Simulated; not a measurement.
A vibration from a frozen displacement in HgTe

The calculation used DFT PBE, scalar-relativistic, plane waves, PAW. Settings: plane waves to 420 eV, k-mesh 10×10×8 (Γ-centred), Gaussian smearing 0.15 eV. Spin–orbit coupling is left out, which matters for the heavy elements here. No spin polarisation. Energies are free energies at this smearing, counted from the undisturbed cell; pressure is positive in compression.

Reference structure (relaxed at this level; this form isn't the usual structure):

```yaml
crystal:
  lattice:
    - [2.96643, -3.47839, 0.00000]
    - [2.96643, 3.47839, 0.00000]
    - [0.00000, 0.00000, 5.87818]
  atoms:
    - { symbol: Hg, position: [0.33194, 0.66806, 0.75000] }
    - { symbol: Hg, position: [0.66806, 0.33194, 0.25000] }
    - { symbol: Te, position: [0.77075, 0.22925, 0.75000] }
    - { symbol: Te, position: [0.22925, 0.77075, 0.25000] }
```

Atom 1 (Hg) is moved by x along the Cartesian unit vector (1.000, 0.000, 0.000); the cell and all other atoms stay fixed. The cell's volume is 121.31 Å³; the moved atoms weigh 200.592 u together and the others 455.792 u.

```csv
x (Å),ΔE (meV/cell),total force on the moved atoms along the move (eV/Å),pressure (GPa)
-0.2000,54.78,0.5876,0.4081
-0.1200,18.82,0.3220,0.1459
0.0000,0.00,0.0000,0.0028
0.0800,8.24,-0.2085,0.0660
0.1600,34.15,-0.4469,0.2593
```

Q: What frequency belongs to this motion?

A: The force constant is k = −dF/dx = 2.637 eV/Å², from the parabola through x = -0.1200, 0 and 0.0800. In every cell the moved atoms swing against the rest, so the mass is μ = m₁m₂/(m₁ + m₂) = 139.291 u, and ν̃ = 521.5 cm⁻¹ × √(|k|/μ) = 72 cm⁻¹. The pattern needn't be a normal mode: ν̃² is then a weighted mean of the squared nonzero frequencies at the zone centre of this cell, so it lies between the lowest and the highest of them.

Q: How far does the harmonic law reach?

A: At x = -0.200 Å, kx²/2 = 52.74 meV against the computed 54.78 meV (+3.9 %): the well is still close to harmonic there.

In a metal these slopes depend on the k mesh and the smearing.

Run times: 5 of the runs behind this (PBE single point; inputs of 4 atoms) needed 17 to 43 s of wall time each (median 30 s), on one thread of AMD EPYC 9R45 (Zen 5). Launch command: `dft run input.yaml --threads 1 --pin off --max-ram 2560MiB --backend cpu --events-out ev --progress --plain --runs-dir out`. The hosts were shared, and the program was a development build.
